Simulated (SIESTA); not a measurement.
## FeO (Wuestite) in SIESTA: the effect of fixed moment

Crystal: FeO (Wuestite).

```
Fe O
1.0
     3.04820    0.00000    0.00000
     1.52410    2.63982    0.00000
     1.52410    0.87994    2.48884
Fe O
1 1
Cartesian
  0.0000 0.0000 0.0000
  3.0482 1.7599 1.2444
```

Alike in all runs:

- Program: SIESTA 5.4.2
- Task: single point
- Functional: PBE
- Potentials or basis: PseudoDojo 0.4 standard (PBE files)
- Basis: DZP (energy shift 0.003 Ry; two zetas on semicore shells)
- Grid cutoff: 800 Ry
- Energy shift: 0.003 Ry
- k mesh: 8 × 8 × 8
- Occupations: fermi-dirac, width 0.05 eV
- Spin: collinear spin, ferromagnetic start
- Starting moments: [3.0, 0.0] μB

```tsv
fixed moment	energy over the lowest run (meV/atom)	pressure (GPa)
1	?	?
2	512.7	-18.4
3	216.0	-10.8
4	0.0	0.3
```

Q: What does the run with fixed moment 1 give?

A: Energy over the lowest run 735.8 meV/atom; pressure -21.6 GPa.

Worked out: A straight line through the other rows of the energy over the lowest run, of slope -256 meV/atom per unit of fixed moment, extrapolates to 755.6 meV/atom, against the run's 735.8. A straight line through the other rows of the pressure, of slope 9.35 GPa per unit of fixed moment, extrapolates to -28.3 GPa, against the run's -21.6.

Caveats: short orbitals over semicore shells can move pressures by several GPa; the basis of atomic orbitals isn't converged, which shifts pressures, moduli and gaps; the total moment is fixed, so each spin has its own Fermi level; a cell with one magnetic atom can't hold antiferromagnetic order, which such compounds often take; the moment is held away from its start (some runs).

Cost: 4 timed runs behind this (PBE single point; inputs of 2 atoms) needed 47 s to 1.9 min of wall time each, on one thread of Intel Xeon 6975P-C (Granite Rapids). Launch command of the longest: `siesta < FeO.fdf > FeO.out 2>&1`. The hosts were shared with other jobs, which can slow a run.
